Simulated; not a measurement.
CaAlSiH: the change of energy change and pressure with displacement

All results are calculated. All atoms of one element of a crystal moved along a line, all else fixed, by plane-wave density functional theory with PAW datasets, free energies less that of the undisturbed cell, pressure positive in compression; scalar-relativistic.

The cell before atoms are moved (space group P3m1, No. 156):
```
cell vectors (Å)
   4.1433     0.0000     0.0000
  -2.0716     3.5882     0.0000
   0.0000     0.0000     4.6982
atoms (fractions of the cell vectors)
Ca  0.00000  0.00000  0.99990
Al  0.66670  0.33330  0.45710
Si  0.33330  0.66670  0.56590
H   0.66670  0.33330  0.08380
```

Settings of every row: functional PBEsol; dispersion none; spin none; wave cutoff 420 eV; k mesh 9x9x8; occupations gaussian; smearing width 0.03 eV; k shift 0x0x0; start as given; moved element Al; direction 0, 0, -1 Cartesian unit vector.

Limits: odd k mesh can miss points on the zone edge; reference crystal is not relaxed; the cell comes from a prototype or a list of computed structures and needn't be the stable phase.

```
row  displacement (Å)  energy change (eV a cell)  pressure (GPa)  force along direction (eV/Å summed over the moved atoms)
  1              -0.1                     0.0258          -1.918                                                    0.5202
  2            -0.075                     0.0142          -1.892                                                    0.4051
  3             -0.05                     0.0057          -1.852                                                    0.2714
  4            -0.025                     0.0008          -1.798                                                    0.1182
  5                 0                          0          -1.727                                                   -0.0559
  6             0.025                          ?               ?                                                         ?
  7              0.05                     0.0128           -1.53                                                   -0.4728
  8             0.075                     0.0277          -1.401                                                    -0.719
  9            0.0875                     0.0375          -1.329                                                   -0.8524
 10               0.1                      0.049           -1.25                                                    -0.993
```

Question: what energy change and pressure should row 6 give?

Worked fit of energy change. Take t = displacement, in Å. The shown rows have t = -0.1, -0.075, -0.05, -0.025, 0, 0.05, 0.075, 0.0875, 0.1. Least squares give energy change = 0.00024 + 0.1013 × t + 3.706 × t² eV a cell; a straight line predicts inner rows, each left out in turn, worse (root mean square 0.013 against 0.0013 eV a cell). The rows lie off it by -0.0014, 0.0007, 0.0013, 0.0008, -0.0002, -0.0018, -0.0010, 0.0000, 0.0016 (root mean square 0.0011 eV a cell), a smooth pattern that one more power would take up: the form is only approximate. The withheld row has t = 0.025, so the fit gives 0.00024 + 0.1013 × (0.025) + 3.706 × (0.025)² = 0.0051 eV a cell.

The calculation gave 0.0038 eV a cell. The fit lies 0.0013 eV a cell (34 % of the value, 2.7 % of the column's range) above it; its largest miss of a shown row is 0.0018 eV a cell.

Worked fit of pressure. Take t = displacement, in Å. The shown rows have t = -0.1, -0.075, -0.05, -0.025, 0, 0.05, 0.075, 0.0875, 0.1. Least squares give pressure = −1.7261 + 3.301 × t + 14.19 × t² GPa; a straight line predicts inner rows, each left out in turn, worse (root mean square 0.048 against 0.0033 GPa). The rows lie off it by -0.004, 0.002, 0.004, 0.002, -0.001, -0.004, -0.002, 0.000, 0.004, a smooth pattern that one more power would take up: the form is only approximate. The withheld row has t = 0.025, so the fit gives −1.7261 + 3.301 × (0.025) + 14.19 × (0.025)² = -1.635 GPa.

The calculation gave -1.638 GPa. The fit lies 0.003 GPa (0.45 % of the column's range) above it; its largest miss of a shown row is 0.004 GPa.

The other values of row 6: force along direction -0.2523 eV/Å summed over the moved atoms.
